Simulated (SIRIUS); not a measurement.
# LiO under changes of volume

One of the cells (7.760 Å³/atom); the others are scaled copies at fixed shape and fractional positions:

```
O Li
1.0
     2.68930    0.00000    0.00000
     0.00000    2.68930    0.00000
     0.00000    0.00000    2.14600
O Li
1 1
Direct
  0.50000 0.50000 0.50000
  0.00000 0.00000 0.00000
```

The cell comes from a database or a generator and needn't be the stable form of this composition.

* Program: SIRIUS 7.10.0
* Functional: PBEsol
* Potentials or basis: PseudoDojo 0.4.1 PBEsol standard (scalar relativistic)
* Cutoff: 1152 eV
* Density cutoff: 4606 eV
* k mesh: 10 × 10 × 12
* Occupations: fermi-dirac, width 0.05 eV
* Spin: no spin polarisation

```csv
volume (Å³/atom),energy over the lowest point (meV/atom),pressure (GPa)
7.152,0.00,0.0
7.304,1.09,-2.1
7.456,4.09,-4.1
7.760,?,?
7.912,22.68,-8.7
8.065,31.54,-9.9
```

Problem. What does the run at 7.760 Å³/atom give?

Solution. Energy over the lowest point 15.06 meV/atom; pressure -7.3 GPa.

Worked out: A Birch-Murnaghan fit of order 3 (a polynomial in V^(-2/3)) to the other rows has its minimum at 7.15 Å³/atom, just outside them, with B0 = V·E''(V) = 108 GPa and B' = 4.6 at fixed shape and positions, which overstates the stiffness. It gives 15.07 meV/atom at 7.760 Å³/atom, against the run's 15.06, and -dE/dV = -7.3 GPa, against -7.3.

Energies are extrapolated to zero smearing.

Caveats: an odd number of electrons without spin polarisation forces a metal; a magnetic or distorted state may lie lower.

Timing: 6 timed runs behind this (PBEsol single point; inputs of 2 atoms) needed 22 to 32 s of wall time each (median 23 s), on one thread of Arm Neoverse V2. The hosts were shared with other jobs, which can slow a run.
